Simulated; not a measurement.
# Calculated ⁸⁵Rb NMR of the central transition for RbMgH3

Cell: a computed structure from the Materials Project (it need not be an observed phase), taken as it stands.

Space group P6_3/mmc (No. 194); a = 5.8867, c = 14.2839 Å, γ = 120.00°.

```
site  Wyckoff  site symmetry       x       y       z
 Rb1       2b           -6m2  0.0000  0.0000  0.2500
 Rb3       4f            3m.  0.6667  0.3333  0.9045
 Mg7       4f            3m.  0.6667  0.3333  0.3459
Mg11       2a           -3m.  0.0000  0.0000  0.0000
 H13       6h            mm2  0.9522  0.4761  0.2500
 H19      12k            .m.  0.8339  0.6678  0.4202
```

One atom of each set is listed.

Method: Kohn–Sham DFT, r2SCAN, plane waves and PAW, scalar-relativistic, 500 eV cutoff, Γ-centred 6×6×2 k-points, Fermi–Dirac smearing 0.02 eV.

⁸⁵Rb has I = 5/2 and Q = 276.0 mb (Pyykkö 2018); at 18.8 T its Larmor frequency is ν₀ = 77.6 MHz. Only the quadrupole interaction is simulated: positions count from each site's isotropic chemical shift, and J coupling is left out, as are shift anisotropy and dipolar coupling, which fast spinning averages.

Task: Simulate the second-order pattern (fast magic-angle spinning, Gaussian broadening 0.09 kHz) of site Rb1 (12 H at 2.95–2.96 Å).

Result: The calculation gives C_Q = 4.66 MHz and η = 0.00, so ν_Q = 0.699 MHz and the centre of gravity lies at -21.7 ppm (-1.68 kHz).

```json
{"offset (kHz)": "-4.373", "height": "0"}
{"offset (kHz)": "-4.244", "height": "1"}
{"offset (kHz)": "-4.115", "height": "4"}
{"offset (kHz)": "-3.987", "height": "4"}
{"offset (kHz)": "-3.858", "height": "4"}
{"offset (kHz)": "-3.729", "height": "4"}
{"offset (kHz)": "-3.600", "height": "5"}
{"offset (kHz)": "-3.471", "height": "4"}
{"offset (kHz)": "-3.343", "height": "5"}
{"offset (kHz)": "-3.214", "height": "5"}
{"offset (kHz)": "-3.085", "height": "5"}
{"offset (kHz)": "-2.956", "height": "5"}
{"offset (kHz)": "-2.828", "height": "5"}
{"offset (kHz)": "-2.699", "height": "23"}
{"offset (kHz)": "-2.570", "height": "76"}
{"offset (kHz)": "-2.441", "height": "46"}
{"offset (kHz)": "-2.313", "height": "37"}
{"offset (kHz)": "-2.184", "height": "33"}
{"offset (kHz)": "-2.055", "height": "31"}
{"offset (kHz)": "-1.926", "height": "30"}
{"offset (kHz)": "-1.797", "height": "30"}
{"offset (kHz)": "-1.669", "height": "29"}
{"offset (kHz)": "-1.540", "height": "30"}
{"offset (kHz)": "-1.411", "height": "31"}
{"offset (kHz)": "-1.282", "height": "32"}
{"offset (kHz)": "-1.154", "height": "35"}
{"offset (kHz)": "-1.025", "height": "38"}
{"offset (kHz)": "-0.896", "height": "45"}
{"offset (kHz)": "-0.767", "height": "60"}
{"offset (kHz)": "-0.639", "height": "100"}
{"offset (kHz)": "-0.510", "height": "12"}
{"offset (kHz)": "-0.381", "height": "0"}
```

An axis of threefold or higher order runs through Rb1, so V_zz lies along it and η is zero.

Without spin–orbit coupling (the program notes it for Rb) the gradients can shift by some per cent, and by up to a factor of two, as the program warns.

Timing: a run of the calculation behind this (30 atoms in its input) took 57 s of wall time on one thread of Intel Xeon 6975P-C (Granite Rapids), with a peak memory of 1.8 GiB. Launch command: `dft run input.yaml --threads 1 --pin off --max-ram 2560MiB --backend cpu --events-out ev --progress --plain --runs-dir out`. The host was shared, so the time is rough. The program was a development build.
